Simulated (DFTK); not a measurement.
SiC (Moissanite 3C):

```xyz
2
Lattice="0.0000 2.1790 2.1790 2.1790 0.0000 2.1790 2.1790 2.1790 0.0000" Properties=species:S:1:pos:R:3 pbc="T T T"
Si    0.0000    0.0000    0.0000
C     3.2685    3.2685    3.2685
```

Base run:

| Quantity | Value |
| --- | --- |
| Program | DFTK 0.8.2 |
| Functional | BLYP |
| Potentials or basis | SG15 1.2 (PBE) |
| Cutoff | 1225 eV |
| k mesh | 10 × 10 × 10 |
| Occupations | fermi-dirac, width 0.05 eV |
| Spin | no spin polarisation |

Its results: band gap on the k mesh 1.76 eV, indirect (least direct gap 4.84 eV); pressure 6.5 GPa.

**Question.** After a change of settings the same cell gave: band gap on the k mesh 1.72 eV, indirect (least direct gap 5.08 eV); pressure 1.2 GPa. Which change was it?
A. functional from BLYP to TASK
B. functional from BLYP to LDA
C. functional from BLYP to r2SCAN
D. functional from BLYP to RPBE

**Answer.** C.

Caveats: the potentials were made for another functional, which shifts forces and pressure.

Timing: 11 timed runs behind this (inputs of 2 atoms) took 69 s to 3.2 min of wall time each (median 81 s), on one thread of AMD EPYC 9R45 (Zen 5) or Intel Xeon 6975P-C (Granite Rapids). The hosts were shared with other jobs.
